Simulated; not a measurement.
**CuCl: course of a relaxation**

Theory: DFT PBE, scalar-relativistic, plane waves, PAW. Settings: 420 eV cutoff, 12×12×6 k-mesh, Gaussian smearing of 0.02 eV, no spin polarisation.

What was changed in ZnS: S → Cl, Zn → Cu on all its sites, cell and atoms relaxed.

Command:

```bash
dft run input.yaml --threads 1 --pin off --max-ram 2560MiB --backend cpu --events-out ev --progress --plain --runs-dir out
```

Input:

```yaml
crystal:
  lattice:
    - [3.9215864929, 0.0, 0.0]
    - [-1.9607932464, 3.396193526, 0.0]
    - [0.0, 0.0, 6.4317826632]
  atoms:
    - { symbol: Cu, position: [0.3333333333, 0.6666666667, 0.0002666736] }
    - { symbol: Cu, position: [0.6666666667, 0.3333333333, 0.5002666736] }
    - { symbol: Cl, position: [0.3333333333, 0.6666666667, 0.3747333264] }
    - { symbol: Cl, position: [0.6666666667, 0.3333333333, 0.8747333264] }
basis:
  ecutwfc: 420
kpoints:
  mp_grid: { grid: [12, 12, 6] }
hamiltonian:
  xc: pbe
scf:
  occupations: { method: gaussian, width: 0.02 }
output:
  forces: true
  stress: true
  eigenvalues: true
  write_density: true
  write_potential: true
  elf: true
  volumetric_format: npy
relax:
  adjacent_minimum: "off"
  f_tol: 0.01
  max_steps: 60
  cell: { stress_tol: 0.1 }
```

F is the free energy. Steps run on the plane waves of an earlier cell, but the last one, and at times one on the way, on a freshly chosen basis, so a repeated geometry can differ a little in energy.

Steps:

```
step F − F(1) (eV) largest force component (eV/Å) V (Å³/atom) P (GPa)
   1         0.0000                           0.012       21.415    -2.83
   2        -0.0364                           0.016       20.802    -1.79
   3        -0.0570                           0.020       19.821     0.34
   4        -0.0575                           0.017       19.966    -0.02
   5        -0.0578                           0.010       19.960    -0.01
   6        -0.0579                           0.001       19.951     0.00
   7        -0.0557                           0.001       19.951     0.01
```

Relaxed structure:

```
CELL_PARAMETERS angstrom
3.81916 0.00000 0.00000
-1.90958 3.30749 0.00000
0.00000 0.00000 6.31782
ATOMIC_POSITIONS crystal
Cu 0.33333 0.66667 0.00288
Cu 0.66667 0.33333 0.50288
Cl 0.33333 0.66667 0.37212
Cl 0.66667 0.33333 0.87212
```

The structure is hexagonal, space group P6_3mc (No. 186). The conventional cell has a = 3.819 Å, b = 3.819 Å, c = 6.318 Å, α = 90.00°, β = 90.00°, γ = 120.00°. Around Cu (site symmetry 3m) lie 4 Cl at 2.33 to 2.35 Å. Around Cl (site symmetry 3m) lie 4 Cu at 2.33 to 2.35 Å.

The run converged. It took 120 s on 1 thread of Intel(R) Xeon(R) Platinum 8259CL CPU @ 2.50GHz (Skylake/Cascade Lake), with other jobs on the host, peak memory 0.51 GiB.